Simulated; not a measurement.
**Structures of MoSe₂: which is lowest?**

Plane-wave DFT with scalar-relativistic PAW potentials, cutoff 420 eV, Γ-centred meshes chosen by cell and gap, Gaussian smearing with energies taken to zero width. Every cell was relaxed (cell and atoms) in a run of its own, within the symmetry of its start. Functional: PBEsol.

Relaxed structures (starts from databases or built by putting these elements on another compound's sites):
A. P-3m1, 6 atoms in the computed cell, a = 3.268 Å, c = 22.810 Å; sites (symmetry × multiplicity) Mo 3m. × 2, Se 3m. × 2 + 3m. × 2; start: database
B. P6_3/mmc, 6 atoms in the computed cell, a = 3.270 Å, c = 13.117 Å; sites (symmetry × multiplicity) Mo -6m2 × 2, Se 3m. × 4; start: built
C. P-6m2, 3 atoms in the computed cell, a = 3.268 Å, c = 17.594 Å; sites (symmetry × multiplicity) Mo -6m2 × 1, Se 3m. × 2; start: database

Problem. Rank them by energy. Could pressure change the order?

Solution.
```csv
structure,group,E − E(lowest) (meV/atom),V (Å³/atom),gap on mesh (eV)
B,P6_3/mmc,0.0,20.24,0.91
A,P-3m1,7.4,35.17,1.27
C,P-6m2,15.0,54.23,1.58
```

B is lowest, 7 meV/atom under A. The lowest is also the densest of these, so pressure wouldn't bring one of the others in at first order. Other structures may lie lower than all of these, and vibrations aren't counted.

An odd mesh misses points on the zone edge, so a gap read on it can be too wide. Each cell of MoSe2 holds layers, and where no dispersion correction was added their binding is poorly described.

Run times: 3 timed runs behind this (PBEsol cell relaxation; inputs of 3 to 6 atoms) took 38 s to 2.5 min of wall time each, on one thread of Arm Neoverse V2 or Intel Xeon 6975P-C (Granite Rapids), where recorded. Launch command of the longest: `dft run input.yaml --threads 1 --pin off --max-ram 2560MiB --backend cpu --events-out ev --progress --plain --runs-dir out`. Some hosts were shared, so the times are rough. The program was a development build.
